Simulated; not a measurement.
The system is CaGaSiH.

```
Ga Ca Si H
1.0
     4.09110    0.00000    0.00000
    -2.04555    3.54300    0.00000
     0.00000    0.00000    4.76280
Ga Ca Si H
1 1 1 1
Direct
  0.00000 0.00000 0.55680
  0.33333 0.66667 0.00000
  0.66667 0.33333 0.43370
  0.00000 0.00000 0.92500
```

* Program: an electronic-structure code
* Task: single point
* Functional: PBE
* Potentials or basis: built-in PAW
* Cutoff: 420 eV (not typed: the program's choice for these potentials)
* k mesh: 8 × 8 × 6
* Occupations: fermi-dirac, width 0.05 eV
* Spin: no spin polarisation

On this cell: pressure 0.1 GPa; largest force 0.032 eV/Å; band gap on the k mesh 0.26 eV, indirect (least direct gap 1.32 eV).

The same run follows on a disturbed copy (atoms moved at random, drawn with an rms of 0.05 Å):

```
CELL_PARAMETERS angstrom
4.09110 0.00000 0.00000
-2.04555 3.54300 0.00000
0.00000 0.00000 4.76280
ATOMIC_POSITIONS crystal
Ga 0.00714 0.00412 0.55962
Ca 0.34260 0.67397 0.99600
Si 0.65868 0.33559 0.43000
H 0.00047 0.00640 0.91890
```

**Question.** What does the disturbed cell give?

**Answer.** The energy moves by +5.7 meV/atom; pressure 0.4 GPa; largest force 0.569 eV/Å; band gap on the k mesh 0.31 eV, indirect (least direct gap 1.30 eV).

Forces on the atoms (eV/Å):
```
Ga  -0.483 -0.070 -0.292
Ca  -0.069 -0.026  0.055
Si   0.536  0.106  0.018
H    0.016 -0.010  0.219
```

Stress tensor (GPa, compression positive):
```
 0.37  0.71 -0.50
 0.71  0.00 -0.14
-0.50 -0.14  0.70
```

A k mesh can miss the band edges.

Of two timed runs behind this (PBE single point; inputs of 4 atoms), the shorter took 2.5 s of wall time and the longer 9.1 s, on 2 threads of Arm Neoverse V2. Launch command: `dft run input.yaml --threads 2 --pin off --max-ram 5120MiB --backend cpu --events-out ev --progress --plain --runs-dir out`. The hosts were shared, so the times are rough. The program was a development build.
